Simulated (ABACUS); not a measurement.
The system is ScAs.

```
CELL_PARAMETERS angstrom
0.00000 2.73200 2.73200
2.73200 0.00000 2.73200
2.73200 2.73200 0.00000
ATOMIC_POSITIONS crystal
As 0.50000 0.50000 0.50000
Sc 0.00000 0.00000 0.00000
```

| Quantity | Value |
| --- | --- |
| Program | ABACUS 3.10.1 |
| Task | single point |
| Functional | PBE |
| Potentials or basis | PseudoDojo NC SR 0.4.1 PBE standard |
| Cutoff | 1361 eV |
| Density cutoff | 5442 eV |
| Basis | DZP LCAO (the cutoffs set its grid) |
| k mesh | 8 × 8 × 8 |
| Occupations | fermi-dirac, width 0.05 eV |
| Spin | no spin polarisation |

On this cell: pressure 1.5 GPa; largest force zero by symmetry; band gap on the k mesh none (metal or under the smearing width).

The same run follows on a disturbed copy (atoms moved at random, drawn with an rms of 0.05 Å):

```
CELL_PARAMETERS angstrom
0.00000 2.73200 2.73200
2.73200 0.00000 2.73200
2.73200 2.73200 0.00000
ATOMIC_POSITIONS crystal
As 0.48742 0.50239 0.50138
Sc 0.01640 0.99181 0.99242
```

Problem. What does the disturbed cell give?

Solution. The energy (extrapolated to zero smearing) moves by +12.8 meV/atom; pressure 1.9 GPa; largest force 0.556 eV/Å; band gap on the k mesh none (metal or under the smearing width).

Forces on the atoms (eV/Å):
```
As  -0.325  0.333  0.305
Sc   0.325 -0.333 -0.305
```

Stress tensor (GPa, compression positive):
```
 1.86  0.16  0.15
 0.16  1.88 -0.15
 0.15 -0.15  1.82
```

Caveats: the atomic orbitals were generated for these runs and aren't a published set; the basis of atomic orbitals isn't converged, which shifts pressures, moduli and gaps.

Cost: of two timed runs behind this (PBE single point; inputs of 2 atoms), the shorter needed 4.9 s of wall time and the longer 9.2 s, on 4 MPI ranks of AMD EPYC 9B14 (Zen 4). Launch command: `OMP_NUM_THREADS=1 mpirun -np 4 abacus > log`. The hosts were shared, so the times are rough.
